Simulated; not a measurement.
TiOs: two-dimensional strain map

Method: DFT r2SCAN, scalar-relativistic, plane waves, PAW. The runs took a 500 eV cutoff, a Γ-centred 16×16×16 mesh and Gaussian smearing (0.15 eV). Spin–orbit coupling is left out, which can shift energies with elements as heavy as these. No spin polarisation. Energies are free energies at this smearing, counted from the undisturbed cell; pressure is positive in compression.

The undisturbed cell (as given, not relaxed at this level; it stands at 0.2 GPa, and it needn't be the usual structure):

```
Ti Os
1.0
     3.08000    0.00000    0.00000
     0.00000    3.08000    0.00000
     0.00000    0.00000    3.08000
Ti Os
1 1
Cartesian
  1.5400 1.5400 1.5400
  0.0000 0.0000 0.0000
```

The cell is strained by p along both x and y and by q along z, fractional coordinates fixed. Points are written (p, q).

p was sampled at -0.050, -0.025, 0.000, 0.025, 0.050 and q at -0.050, -0.025, 0.000, 0.025, 0.050.

Q: Where on the computed points is the energy highest, and how high?

A: At (-0.050, -0.050): 320.2 meV/atom.

Q: Away from (0, 0), which computed point is lowest?

A: (0.000, 0.025): 12.9 meV/atom.

The map, in meV/atom:

```
 p \ q  -0.050  -0.025  0.000  0.025  0.050
-0.050   320.2   225.8  168.5  142.6  143.0
-0.025   144.3    74.3   39.9   35.5   56.3
 0.000    64.7    15.4    0.0   12.9   50.0
 0.025    65.4    33.3   33.5   60.9  111.0
 0.050   131.9   114.6  127.8  166.8  227.3
```

Timing: 25 of the runs behind this (r2SCAN single point; inputs of 2 atoms) took 4 to 18 s of wall time each (median 15 s), on one thread of Arm Neoverse V1 or virtual AMD Turin (Zen 5). Launch command: `dft run input.yaml --threads 1 --pin off --max-ram 2560MiB --backend cpu --events-out ev --progress --plain --runs-dir out`. The hosts were shared, and the program was a development build.
